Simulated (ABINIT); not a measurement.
The system is LiO.

```xyz
2
Lattice="2.6716 0.0000 0.0000 0.0000 2.6716 0.0000 0.0000 0.0000 2.1319" Properties=species:S:1:pos:R:3 pbc="T T T"
O     1.3358    1.3358    1.0659
Li    0.0000    0.0000    0.0000
```

The cell comes from a database or a generator and needn't be the stable form of this composition.

```yaml
Program: ABINIT 10.8.3 (patched build)
Task: relaxation of cell and atoms
Functional: PBE
Dispersion: D3
Potentials_or_basis: JTH PAW PBE v2.0
Cutoff: 626 eV
k_mesh: 10 × 10 × 12
Occupations: fermi-dirac, width 0.05 eV
Spin: no spin polarisation
```

At the start: pressure -4.8 GPa; volume 7.61 Å³/atom.

Task: How do energy, volume and symmetry change on relaxing?

Result: Over 10 steps the energy falls by 15.0 meV/atom and the volume is 7.16 Å³/atom (-5.9 %); space group P4/mmm (No. 123, to 0.05 Å).

The path:
| step | energy change (eV) | largest force (eV/Å) | pressure (GPa) | volume (Å³) |
| --- | --- | --- | --- | --- |
| 1 | 0.0000 | 0.0000 | -4.83 | 15.22 |
| 2 | -0.0085 | 0.0000 | -3.72 | 14.99 |
| 3 | -0.0185 | 0.0000 | 3.38 | 13.93 |
| 4 | -0.0179 | 0.0000 | -2.42 | 14.74 |
| 5 | -0.0249 | 0.0000 | -1.56 | 14.56 |
| 6 | -0.0289 | 0.0000 | -1.08 | 14.47 |
| 7 | -0.0296 | 0.0000 | -0.03 | 14.33 |
| 8 | -0.0300 | 0.0000 | -0.18 | 14.34 |
| 9 | -0.0300 | 0.0000 | -0.06 | 14.33 |
| 10 | -0.0300 | 0.0000 | 0.00 | 14.32 |

Final structure:
```cif
data_structure
_symmetry_space_group_name_H-M 'P 1'
_symmetry_Int_Tables_number 1
_cell_length_a 2.6641
_cell_length_b 2.6641
_cell_length_c 2.0177
_cell_angle_alpha 90.000
_cell_angle_beta 90.000
_cell_angle_gamma 90.000
_cell_volume 14.32
loop_
_atom_site_label
_atom_site_type_symbol
_atom_site_fract_x
_atom_site_fract_y
_atom_site_fract_z
_atom_site_occupancy
O1 O 0.50000 0.50000 0.50000 1
Li1 Li 0.00000 0.00000 0.00000 1
```

Caveat: an odd number of electrons without spin polarisation forces a metal; a magnetic or distorted state may lie lower; pairwise dispersion overbinds metals, which lowers pressure and volume.

Cost: a run of the PBE+D3 cell relaxation behind this (2 atoms in its input) took 2.6 min (wall time) on one thread of Arm Neoverse V1. Command: `abinit run.abi > log 2>&1`. The host was shared, so the time is rough.
